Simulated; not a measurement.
Theory: DFT PBE, scalar-relativistic, plane waves, PAW. All cells share a 420 eV cutoff and Γ-centred k meshes spaced at most about 0.3 Å⁻¹ (about 0.25 or finer for metals, 2π included). No spin polarisation.

Each guess is relaxed in cell and atoms at zero pressure, on a coarse mesh first where it starts far from rest and then on a converged one. The steps can't lower the symmetry of the start, but it can rise. Energies are static (0 K, no zero-point motion).

Two unrelaxed guesses for LuSb:

A.

```xyz
2
Lattice="3.5428 0.0000 0.0000 0.0000 3.5428 0.0000 0.0000 0.0000 3.5428" Properties=species:S:1:pos:R:3 pbc="T T T"
Lu    1.7714    1.7714    1.7714
Sb    0.0000    0.0000    0.0000
```

B.

```xyz
4
Lattice="-1.8879 1.8879 6.4573 1.8879 -1.8879 6.4573 1.8879 1.8879 -6.4573" Properties=species:S:1:pos:R:3 pbc="T T T"
Lu    0.0000    0.0000    0.0000
Lu    0.0000    1.8879    3.2287
Sb    0.0000    0.0000    6.4573
Sb    1.8879    0.0000    3.2287
```

**Question.** Do they relax into the same structure? If not, which is lower?

**Answer.** No. B ends lower, by 62 meV/atom. A: Pm-3m at 22.2 Å³/atom → Pm-3m (caesium chloride type) at 26.1 Å³/atom; B: I4_1/amd at 23.0 Å³/atom → I4_1/amd at 25.8 Å³/atom. Counting Sb atoms around Lu (those within 1.25 times the shortest such distance or 1.15 times the sum of covalent radii; a plus sign parts nearer from farther groups), the end of A has Lu 8 and the end of B has Lu 4+4. End of A. Conventional cell: a = 3.739 Å. Around Lu lie 8 Sb at 3.24 Å and 6 Lu at 3.74 Å; around Sb lie 8 Lu at 3.24 Å and 6 Sb at 3.74 Å. End of B. Conventional cell: a = 4.359 Å, c = 10.856 Å. Lu is surrounded by 4 Sb at 3.08 Å, 4 Lu at 3.48 Å and 4 Sb at 3.48 Å; Sb has 4 Lu at 3.08 Å, 4 Lu at 3.48 Å and 4 Sb at 3.48 Å.

Ends held by symmetry can be saddle points. Neither end is the lowest form computed: that has the rock salt type, space group Fm-3m (No. 225), is reached from a Materials Project cell and lies 282 meV/atom below the better end. These runs have no spin–orbit coupling, which can matter for Sb. Some types were kept out of the candidates beforehand, so the set may lack a known form.
